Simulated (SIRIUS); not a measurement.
# ZrS (P1) in SIRIUS: convergence with gk cutoff

Aim: find how far gk cutoff must go before the results for ZrS settle, at LDA. This setting moves, with any that are tied to it; all else stays.

All numbers are computed with SIRIUS 7.12.0; they aren't measurements. Logs are shortened: lines on timing, memory, paths and dates and some standing lists are left out, and cuts for length are marked. The log counts tension as positive stress, the text compression.

## 1. The cell of the first run

The typed cell holds 2 atoms: a = 3.712 Å, b = 3.712 Å, c = 3.712 Å, α = 60.00°, β = 60.00°, γ = 60.00°.

The cell isn't the ideal one: atoms moved at random.

## 2. With gk cutoff 1.94 1/bohr

Input file sirius.json:

```json
{
  "control": {
    "processing_unit": "cpu",
    "std_evp_solver_name": "lapack",
    "gen_evp_solver_name": "lapack",
    "verbosity": 2,
    "print_forces": true,
    "ortho_rf": true,
    "use_second_variation": true,
    "rmt_max": 3.0,
    "num_bands_to_print": 24,
    "save_wf": true
  },
  "parameters": {
    "electronic_structure_method": "full_potential_lapwlo",
    "xc_functionals": ["XC_LDA_X", "XC_LDA_C_PW"],
    "core_relativity": "dirac",
    "valence_relativity": "iora",
    "num_fv_states": 27,
    "smearing": "fermi_dirac",
    "smearing_width": 0.0018374661,
    "pw_cutoff": 20,
    "gk_cutoff": 1.94,
    "lmax_apw": 10,
    "lmax_rho": 8,
    "lmax_pot": 8,
    "num_mag_dims": 0,
    "auto_rmt": 0,
    "ngridk": [9, 9, 9],
    "shiftk": [0, 0, 0],
    "num_dft_iter": 80,
    "energy_tol": 1e-07,
    "density_tol": 1e-05,
    "use_symmetry": true
  },
  "settings": {"tol_ne": 1e-10},
  "iterative_solver": {"type": "exact"},
  "mixer": {"type": "anderson", "beta": 0.5, "max_history": 8},
  "unit_cell": {
    "lattice_vectors": [[0.0, 4.9605310771, 4.9605310771], [4.9605310771, 0.0, 4.9605310771], [4.9605310771, 4.9605310771, 0.0]],
    "atom_types": ["S", "Zr"],
    "atom_files": {"S": "S.json", "Zr": "Zr.json"},
    "atoms": {"S": [[0.502199, 0.492595, 0.49429]], "Zr": [[0.005833, 0.014838, -0.014813]]}
  }
}
```

Input file S.json:

```json
{
  "name": "sulphur",
  "symbol": "S",
  "number": 16,
  "mass": 32.065,
  "rmin": 1e-06,
  "rmt": 2.25,
  "nrmt": 800,
  "rinf": 13.52,
  "core": "1s",
  "valence": [
    {"basis": [{"enu": 0.18, "dme": 0, "n": 0, "auto": 0}, {"enu": 0.18, "dme": 1, "n": 0, "auto": 0}]},
    {"l": 0, "n": 1, "basis": [{"enu": 0.1434, "dme": 0, "n": 0, "auto": 0}]},
    {"l": 1, "n": 2, "basis": [{"enu": 0.28, "dme": 0, "n": 0, "auto": 0}]},
    {"l": 2, "n": 3, "basis": [{"enu": 0.28, "dme": 0, "n": 0, "auto": 0}]},
    {"l": 3, "n": 4, "basis": [{"enu": 0.28, "dme": 0, "n": 0, "auto": 0}]}
  ],
  "lo": [
    {
      "l": 0,
      "basis": [{"enu": 0.1434, "dme": 0, "n": 0, "auto": 0}, {"enu": 0.1434, "dme": 1, "n": 0, "auto": 0}]
    },
    {
      "l": 0,
      "basis": [{"enu": 0.1434, "dme": 1, "n": 0, "auto": 0}, {"enu": 0.1434, "dme": 2, "n": 0, "auto": 0}]
    },
    {
      "l": 0,
      "basis": [{"enu": -7.1963, "dme": 0, "n": 2, "auto": 1}, {"enu": -7.1963, "dme": 1, "n": 2, "auto": 1}]
    },
    {
      "l": 0,
      "basis": [{"enu": 0.1434, "dme": 0, "n": 0, "auto": 0}, {"enu": 2.5138, "dme": 0, "n": 0, "auto": 0}]
    },
    {"l": 1, "basis": [{"enu": 0.28, "dme": 0, "n": 0, "auto": 0}, {"enu": 0.28, "dme": 1, "n": 0, "auto": 0}]},
    {
      "l": 1,
      "basis": [{"enu": -5.2082, "dme": 0, "n": 2, "auto": 1}, {"enu": -5.2082, "dme": 1, "n": 2, "auto": 1}]
    },
    {
      "l": 1,
      "basis": [{"enu": -5.2082, "dme": 1, "n": 2, "auto": 1}, {"enu": 0.28, "dme": 0, "n": 0, "auto": 0}]
    },
    {"l": 1, "basis": [{"enu": 0.28, "dme": 0, "n": 0, "auto": 0}, {"enu": 3.9146, "dme": 0, "n": 0, "auto": 0}]},
    {"l": 2, "basis": [{"enu": 0.28, "dme": 0, "n": 0, "auto": 0}, {"enu": 0.28, "dme": 1, "n": 0, "auto": 0}]},
    {"l": 2, "basis": [{"enu": 0.28, "dme": 1, "n": 0, "auto": 0}, {"enu": 0.28, "dme": 2, "n": 0, "auto": 0}]},
    {"l": 2, "basis": [{"enu": 0.28, "dme": 0, "n": 0, "auto": 0}, {"enu": 3.3615, "dme": 0, "n": 0, "auto": 0}]},
    {"l": 3, "basis": [{"enu": 0.28, "dme": 0, "n": 0, "auto": 0}, {"enu": 0.28, "dme": 1, "n": 0, "auto": 0}]}
  ],
  "free_atom": [... radial grid and density of the free atom, the start of the SCF ...]
}
```

Input file Zr.json:

```json
{
  "name": "zirconium",
  "symbol": "Zr",
  "number": 40,
  "mass": 91.224,
  "rmin": 1e-06,
  "rmt": 2.5,
  "nrmt": 800,
  "rinf": 17.42,
  "core": "1s2s2p3s3p",
  "valence": [
    {"basis": [{"enu": 0.18, "dme": 0, "n": 0, "auto": 0}, {"enu": 0.18, "dme": 1, "n": 0, "auto": 0}]},
    {"l": 0, "n": 1, "basis": [{"enu": 0.28, "dme": 0, "n": 0, "auto": 0}]},
    {"l": 1, "n": 2, "basis": [{"enu": 0.28, "dme": 0, "n": 0, "auto": 0}]},
    {"l": 2, "n": 3, "basis": [{"enu": 0.28, "dme": 0, "n": 0, "auto": 0}]},
    {"l": 3, "n": 4, "basis": [{"enu": 0.28, "dme": 0, "n": 0, "auto": 0}]}
  ],
  "lo": [
    {"l": 0, "basis": [{"enu": 0.28, "dme": 0, "n": 0, "auto": 0}, {"enu": 0.28, "dme": 1, "n": 0, "auto": 0}]},
    {
      "l": 0,
      "basis": [{"enu": -1.5812, "dme": 0, "n": 4, "auto": 1}, {"enu": -1.5812, "dme": 1, "n": 4, "auto": 1}]
    },
    {
      "l": 0,
      "basis": [{"enu": -1.5812, "dme": 1, "n": 4, "auto": 1}, {"enu": 0.28, "dme": 0, "n": 0, "auto": 0}]
    },
    {"l": 0, "basis": [{"enu": 0.28, "dme": 0, "n": 0, "auto": 0}, {"enu": 2.84, "dme": 0, "n": 0, "auto": 0}]},
    {"l": 1, "basis": [{"enu": 0.28, "dme": 0, "n": 0, "auto": 0}, {"enu": 0.28, "dme": 1, "n": 0, "auto": 0}]},
    {
      "l": 1,
      "basis": [{"enu": -0.7759, "dme": 0, "n": 4, "auto": 1}, {"enu": -0.7759, "dme": 1, "n": 4, "auto": 1}]
    },
    {
      "l": 1,
      "basis": [{"enu": -0.7759, "dme": 1, "n": 4, "auto": 1}, {"enu": 0.28, "dme": 0, "n": 0, "auto": 0}]
    },
    {"l": 1, "basis": [{"enu": 0.28, "dme": 0, "n": 0, "auto": 0}, {"enu": 3.224, "dme": 0, "n": 0, "auto": 0}]},
    {"l": 2, "basis": [{"enu": 0.28, "dme": 0, "n": 0, "auto": 0}, {"enu": 0.28, "dme": 1, "n": 0, "auto": 0}]},
    {"l": 2, "basis": [{"enu": 0.28, "dme": 1, "n": 0, "auto": 0}, {"enu": 0.28, "dme": 2, "n": 0, "auto": 0}]},
    {
      "l": 2,
      "basis": [{"enu": -6.0126, "dme": 0, "n": 3, "auto": 1}, {"enu": -6.0126, "dme": 1, "n": 3, "auto": 1}]
    },
    {"l": 2, "basis": [{"enu": 0.28, "dme": 0, "n": 0, "auto": 0}, {"enu": 2.776, "dme": 0, "n": 0, "auto": 0}]},
    {"l": 3, "basis": [{"enu": 0.28, "dme": 0, "n": 0, "auto": 0}, {"enu": 0.28, "dme": 1, "n": 0, "auto": 0}]},
    {"l": 3, "basis": [{"enu": 0.28, "dme": 0, "n": 0, "auto": 0}, {"enu": 3.064, "dme": 0, "n": 0, "auto": 0}]}
  ],
  "free_atom": [... radial grid and density of the free atom, the start of the SCF ...]
}
```

Input file sirius_start.json:

```json
{
  "control": {
    "processing_unit": "cpu",
    "std_evp_solver_name": "lapack",
    "gen_evp_solver_name": "lapack",
    "verbosity": 1,
    "print_forces": false,
    "ortho_rf": true,
    "use_second_variation": true,
    "rmt_max": 3.0,
    "num_bands_to_print": 24,
    "save_wf": false
  },
  "parameters": {
    "electronic_structure_method": "full_potential_lapwlo",
    "xc_functionals": ["XC_LDA_X", "XC_LDA_C_PW"],
    "core_relativity": "dirac",
    "valence_relativity": "iora",
    "num_fv_states": 27,
    "smearing": "fermi_dirac",
    "smearing_width": 0.0055123983,
    "pw_cutoff": 20,
    "gk_cutoff": 1.55,
    "lmax_apw": 10,
    "lmax_rho": 8,
    "lmax_pot": 8,
    "num_mag_dims": 0,
    "auto_rmt": 0,
    "ngridk": [4, 4, 4],
    "shiftk": [0, 0, 0],
    "num_dft_iter": 30,
    "energy_tol": 0.01,
    "density_tol": 0.05,
    "use_symmetry": true
  },
  "settings": {"tol_ne": 1e-10},
  "iterative_solver": {"type": "exact"},
  "mixer": {"type": "anderson", "beta": 0.5, "max_history": 8},
  "unit_cell": {
    "lattice_vectors": [[0.0, 4.9605310771, 4.9605310771], [4.9605310771, 0.0, 4.9605310771], [4.9605310771, 4.9605310771, 0.0]],
    "atom_types": ["S", "Zr"],
    "atom_files": {"S": "S.json", "Zr": "Zr.json"},
    "atoms": {"S": [[0.502199, 0.492595, 0.49429]], "Zr": [[0.005833, 0.014838, -0.014813]]}
  }
}
```

Potentials or basis: all-electron FP-LAPW, apw+lo standard.

Started as:

```
OMP_NUM_THREADS=1 sirius.scf --input=sirius_start.json --output=start.json
OMP_NUM_THREADS=1 sirius.scf --input=sirius.json --output=output.json --task=1
```

Run time: 69 s. Hardware: 1 thread of Arm Neoverse V1, shared host; peak memory 0.66 GiB.

Results:

```yaml
Free_energy: -108662.4172 eV
Largest_force: 0.389 eV/Å
Band_gap_on_the_k_mesh: none (metal or under the smearing width)
All_electrons_inside_the_program's_atomic_spheres: Zr 37.60; S 14.78 (radii S 2.25, Zr 2.5 bohr)
```

## 3. With gk cutoff 2.29 1/bohr

Changes to sirius.json since step 2:

```diff
@@ -22,3 +22,3 @@
     "pw_cutoff": 20,
-    "gk_cutoff": 1.94,
+    "gk_cutoff": 2.29,
     "lmax_apw": 10,
```

Input file S.json:

```json
{
  "name": "sulphur",
  "symbol": "S",
  "number": 16,
  "mass": 32.065,
  "rmin": 1e-06,
  "rmt": 2.25,
  "nrmt": 800,
  "rinf": 13.52,
  "core": "1s",
  "valence": [
    {"basis": [{"enu": 0.16, "dme": 0, "n": 0, "auto": 0}, {"enu": 0.16, "dme": 1, "n": 0, "auto": 0}]},
    {"l": 0, "n": 1, "basis": [{"enu": 0.1234, "dme": 0, "n": 0, "auto": 0}]},
    {"l": 1, "n": 2, "basis": [{"enu": 0.26, "dme": 0, "n": 0, "auto": 0}]},
    {"l": 2, "n": 3, "basis": [{"enu": 0.26, "dme": 0, "n": 0, "auto": 0}]},
    {"l": 3, "n": 4, "basis": [{"enu": 0.26, "dme": 0, "n": 0, "auto": 0}]}
  ],
  "lo": [
    {
      "l": 0,
      "basis": [{"enu": 0.1234, "dme": 0, "n": 0, "auto": 0}, {"enu": 0.1234, "dme": 1, "n": 0, "auto": 0}]
    },
    {
      "l": 0,
      "basis": [{"enu": 0.1234, "dme": 1, "n": 0, "auto": 0}, {"enu": 0.1234, "dme": 2, "n": 0, "auto": 0}]
    },
    {
      "l": 0,
      "basis": [{"enu": -7.2163, "dme": 0, "n": 2, "auto": 1}, {"enu": -7.2163, "dme": 1, "n": 2, "auto": 1}]
    },
    {
      "l": 0,
      "basis": [{"enu": 0.1234, "dme": 0, "n": 0, "auto": 0}, {"enu": 2.4938, "dme": 0, "n": 0, "auto": 0}]
    },
    {"l": 1, "basis": [{"enu": 0.26, "dme": 0, "n": 0, "auto": 0}, {"enu": 0.26, "dme": 1, "n": 0, "auto": 0}]},
    {
      "l": 1,
      "basis": [{"enu": -5.2282, "dme": 0, "n": 2, "auto": 1}, {"enu": -5.2282, "dme": 1, "n": 2, "auto": 1}]
    },
    {
      "l": 1,
      "basis": [{"enu": -5.2282, "dme": 1, "n": 2, "auto": 1}, {"enu": 0.26, "dme": 0, "n": 0, "auto": 0}]
    },
    {"l": 1, "basis": [{"enu": 0.26, "dme": 0, "n": 0, "auto": 0}, {"enu": 3.8946, "dme": 0, "n": 0, "auto": 0}]},
    {"l": 2, "basis": [{"enu": 0.26, "dme": 0, "n": 0, "auto": 0}, {"enu": 0.26, "dme": 1, "n": 0, "auto": 0}]},
    {"l": 2, "basis": [{"enu": 0.26, "dme": 1, "n": 0, "auto": 0}, {"enu": 0.26, "dme": 2, "n": 0, "auto": 0}]},
    {"l": 2, "basis": [{"enu": 0.26, "dme": 0, "n": 0, "auto": 0}, {"enu": 3.3415, "dme": 0, "n": 0, "auto": 0}]},
    {"l": 3, "basis": [{"enu": 0.26, "dme": 0, "n": 0, "auto": 0}, {"enu": 0.26, "dme": 1, "n": 0, "auto": 0}]}
  ],
  "free_atom": [... radial grid and density of the free atom, the start of the SCF ...]
}
```

Input file Zr.json:

```json
{
  "name": "zirconium",
  "symbol": "Zr",
  "number": 40,
  "mass": 91.224,
  "rmin": 1e-06,
  "rmt": 2.5,
  "nrmt": 800,
  "rinf": 17.42,
  "core": "1s2s2p3s3p",
  "valence": [
    {"basis": [{"enu": 0.16, "dme": 0, "n": 0, "auto": 0}, {"enu": 0.16, "dme": 1, "n": 0, "auto": 0}]},
    {"l": 0, "n": 1, "basis": [{"enu": 0.26, "dme": 0, "n": 0, "auto": 0}]},
    {"l": 1, "n": 2, "basis": [{"enu": 0.26, "dme": 0, "n": 0, "auto": 0}]},
    {"l": 2, "n": 3, "basis": [{"enu": 0.26, "dme": 0, "n": 0, "auto": 0}]},
    {"l": 3, "n": 4, "basis": [{"enu": 0.26, "dme": 0, "n": 0, "auto": 0}]}
  ],
  "lo": [
    {"l": 0, "basis": [{"enu": 0.26, "dme": 0, "n": 0, "auto": 0}, {"enu": 0.26, "dme": 1, "n": 0, "auto": 0}]},
    {
      "l": 0,
      "basis": [{"enu": -1.6012, "dme": 0, "n": 4, "auto": 1}, {"enu": -1.6012, "dme": 1, "n": 4, "auto": 1}]
    },
    {
      "l": 0,
      "basis": [{"enu": -1.6012, "dme": 1, "n": 4, "auto": 1}, {"enu": 0.26, "dme": 0, "n": 0, "auto": 0}]
    },
    {"l": 0, "basis": [{"enu": 0.26, "dme": 0, "n": 0, "auto": 0}, {"enu": 2.82, "dme": 0, "n": 0, "auto": 0}]},
    {"l": 1, "basis": [{"enu": 0.26, "dme": 0, "n": 0, "auto": 0}, {"enu": 0.26, "dme": 1, "n": 0, "auto": 0}]},
    {
      "l": 1,
      "basis": [{"enu": -0.7959, "dme": 0, "n": 4, "auto": 1}, {"enu": -0.7959, "dme": 1, "n": 4, "auto": 1}]
    },
    {
      "l": 1,
      "basis": [{"enu": -0.7959, "dme": 1, "n": 4, "auto": 1}, {"enu": 0.26, "dme": 0, "n": 0, "auto": 0}]
    },
    {"l": 1, "basis": [{"enu": 0.26, "dme": 0, "n": 0, "auto": 0}, {"enu": 3.204, "dme": 0, "n": 0, "auto": 0}]},
    {"l": 2, "basis": [{"enu": 0.26, "dme": 0, "n": 0, "auto": 0}, {"enu": 0.26, "dme": 1, "n": 0, "auto": 0}]},
    {"l": 2, "basis": [{"enu": 0.26, "dme": 1, "n": 0, "auto": 0}, {"enu": 0.26, "dme": 2, "n": 0, "auto": 0}]},
    {
      "l": 2,
      "basis": [{"enu": -6.0326, "dme": 0, "n": 3, "auto": 1}, {"enu": -6.0326, "dme": 1, "n": 3, "auto": 1}]
    },
    {"l": 2, "basis": [{"enu": 0.26, "dme": 0, "n": 0, "auto": 0}, {"enu": 2.756, "dme": 0, "n": 0, "auto": 0}]},
    {"l": 3, "basis": [{"enu": 0.26, "dme": 0, "n": 0, "auto": 0}, {"enu": 0.26, "dme": 1, "n": 0, "auto": 0}]},
    {"l": 3, "basis": [{"enu": 0.26, "dme": 0, "n": 0, "auto": 0}, {"enu": 3.044, "dme": 0, "n": 0, "auto": 0}]}
  ],
  "free_atom": [... radial grid and density of the free atom, the start of the SCF ...]
}
```

Changes to sirius_start.json since step 2:

```diff
@@ -22,3 +22,3 @@
     "pw_cutoff": 20,
-    "gk_cutoff": 1.55,
+    "gk_cutoff": 1.83,
     "lmax_apw": 10,
```

Potentials or basis: all-electron FP-LAPW, apw+lo standard.

Started as:

```
OMP_NUM_THREADS=1 sirius.scf --input=sirius_start.json --output=start.json
OMP_NUM_THREADS=1 sirius.scf --input=sirius.json --output=output.json --task=1
```

It took 85 s on 1 thread of Arm Neoverse V1, shared host; peak memory 0.73 GiB.

Results:

| Item | Value |
| --- | --- |
| Free energy | -108665.3082 eV |
| Largest force | 0.341 eV/Å |
| Band gap on the k mesh | none (metal or under the smearing width) |
| All electrons inside the program's atomic spheres | Zr 37.72; S 14.83 (radii S 2.25, Zr 2.5 bohr) |

## 4. With gk cutoff 2.64 1/bohr

Changes to sirius.json since step 3:

```diff
@@ -22,3 +22,3 @@
     "pw_cutoff": 20,
-    "gk_cutoff": 2.29,
+    "gk_cutoff": 2.64,
     "lmax_apw": 10,
```

S.json is that of step 3.

Zr.json is that of step 3.

Changes to sirius_start.json since step 3:

```diff
@@ -22,3 +22,3 @@
     "pw_cutoff": 20,
-    "gk_cutoff": 1.83,
+    "gk_cutoff": 2.11,
     "lmax_apw": 10,
```

Started as:

```
OMP_NUM_THREADS=1 sirius.scf --input=sirius_start.json --output=start.json
OMP_NUM_THREADS=1 sirius.scf --input=sirius.json --output=output.json --task=1
```

Run time: 99 s. Hardware: 1 thread of Arm Neoverse V1, shared host; peak memory 0.83 GiB.

What came out:

```
Free energy                                       : -108666.2629 eV
Largest force                                     : 0.352 eV/Å
Band gap on the k mesh                            : none (metal or under the smearing width)
All electrons inside the program's atomic spheres : Zr 37.76; S 14.85 (radii S 2.25, Zr 2.5 bohr)
```

## 5. With gk cutoff 2.99 1/bohr

Changes to sirius.json since step 4:

```diff
@@ -22,3 +22,3 @@
     "pw_cutoff": 20,
-    "gk_cutoff": 2.64,
+    "gk_cutoff": 2.99,
     "lmax_apw": 10,
```

S.json is that of step 4.

Zr.json is that of step 4.

Changes to sirius_start.json since step 4:

```diff
@@ -22,3 +22,3 @@
     "pw_cutoff": 20,
-    "gk_cutoff": 2.11,
+    "gk_cutoff": 2.39,
     "lmax_apw": 10,
```

Started as:

```
OMP_NUM_THREADS=1 sirius.scf --input=sirius_start.json --output=start.json
OMP_NUM_THREADS=1 sirius.scf --input=sirius.json --output=output.json --task=1
```

Run time: 2.2 min. Hardware: 1 thread of Arm Neoverse V1, shared host; peak memory 0.96 GiB.

Results:

```yaml
Free_energy: -108666.5490 eV
Largest_force: 0.339 eV/Å
Band_gap_on_the_k_mesh: none (metal or under the smearing width)
All_electrons_inside_the_program's_atomic_spheres: Zr 37.77; S 14.86 (radii S 2.25, Zr 2.5 bohr)
```

(Continued in part 2 of 2.)
